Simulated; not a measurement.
# TiS: the change of energy less free atoms and pressure with volume scale

Periodic Kohn-Sham DFT of a crystal at fixed atoms, scaled to volume_scale times the given cell; pressure positive in compression, energy less spherical unpolarised free atoms, largest_vzz the field gradient of largest size among the nuclei. The results are calculated, by an electronic-structure code.

The cell before it is scaled or strained (space group P-6m2, No. 187):
```
cell vectors (Å)
   3.2672     0.0000     0.0000
  -1.6336     2.8295     0.0000
   0.0000     0.0000     3.2171
atoms (fractions of the cell vectors)
Ti  0.66667  0.33333  0.00000
S   0.00000  0.00000  0.50000
```

Settings of every row: method all-electron LAPW; functional PBEsol; relativity scalar; k mesh 13x13x11; filling fermi-dirac; smearing width 0.05 eV; basis error target 0.25 meV/atom; nucleus gaussian.

Atom start moment: 0 on all atoms.

Limits: the cell comes from a prototype or a list of computed structures and needn't be the stable phase.

```
row  volume scale  V (Å³/atom)  energy less free atoms (eV/atom)  pressure (GPa)
  1        0.9405       13.986                           -7.4279           3.952
  2          0.98       14.573                           -7.4298          -2.685
  3             1        14.87                           -7.4221          -5.526
  4          1.02       15.168                                 ?               ?
  5          1.06       15.763                           -7.3712         -12.357
```

Question: what energy less free atoms and pressure should row 4 give?

Worked fit of energy less free atoms. Take u = (V_r/V)^(2/3) − 1 with V_r = 14.721 Å³ an atom, which is twice the finite (Eulerian) strain; such expansions in the strain, on which the Birch-Murnaghan equation of state is built, carry the rest volume and the bulk modulus. The shown rows have u = 0.03474, 0.00676, -0.00669, -0.04457. Least squares give energy less free atoms = −7.42662 − 0.5657 × u + 15.209 × u² eV/atom; a straight line predicts inner rows, each left out in turn, worse (root mean square 0.016 against 0.00011 eV/atom). The rows lie off it by 0.0000, -0.0001, 0.0001, 0.0000. Its lowest point lies at u = 0.0186, or V = 14.32 Å³ an atom, and the curvature there gives the bulk modulus at fixed shape and fractions, B = (4/9)(1 + u)² E″(u)/V = 157 GPa. Letting shape and atoms relax would as a rule lower it, by much in layered, chain or molecular crystals. The withheld row has u = -0.01974, so the fit gives −7.42662 − 0.5657 × (-0.01974) + 15.209 × (-0.01974)² = -7.4095 eV/atom.

The calculation gave -7.4094 eV/atom. The fit lies 0.0001 eV/atom (0.17 % of the column's range) below it, one unit of the last digit.

Worked fit of pressure. Take u = (V_r/V)^(2/3) − 1 with V_r = 14.721 Å³ an atom, which is twice the finite (Eulerian) strain; such expansions in the strain, on which the Birch-Murnaghan equation of state is built, carry the rest volume and the bulk modulus. The shown rows have u = 0.03474, 0.00676, -0.00669, -0.04457. Least squares give pressure = −4.1405 + 211.644 × u + 612.56 × u² GPa; a straight line predicts inner rows, each left out in turn, worse (root mean square 0.62 against 0.0064 GPa). The rows lie off it by 0.001, -0.003, 0.003, 0.000. The pressure vanishes at u = 0.0186, or V = 14.32 Å³ an atom, and there the bulk modulus at fixed shape and fractions is B = −V dP/dV = (2/3)(1 + u) dP/du = 159 GPa. Letting shape and atoms relax would as a rule lower it, by much in layered, chain or molecular crystals. The withheld row has u = -0.01974, so the fit gives −4.1405 + 211.644 × (-0.01974) + 612.56 × (-0.01974)² = -8.080 GPa.

The calculation gave -8.065 GPa. The fit lies 0.015 GPa (0.092 % of the column's range) below it; its largest miss of a shown row is 0.003 GPa.

Cost: 5 timed runs behind this (inputs of 2 atoms) took 20 to 27 s of wall time each (median 20 s), on one thread of Intel Xeon Platinum 8488C (Sapphire Rapids). Launch command: `dft run input.yaml --threads 1 --pin off --max-ram 2048MiB --backend cpu --events-out ev --progress --plain --runs-dir out`. The hosts were shared, so the times are rough. The program was a development build.
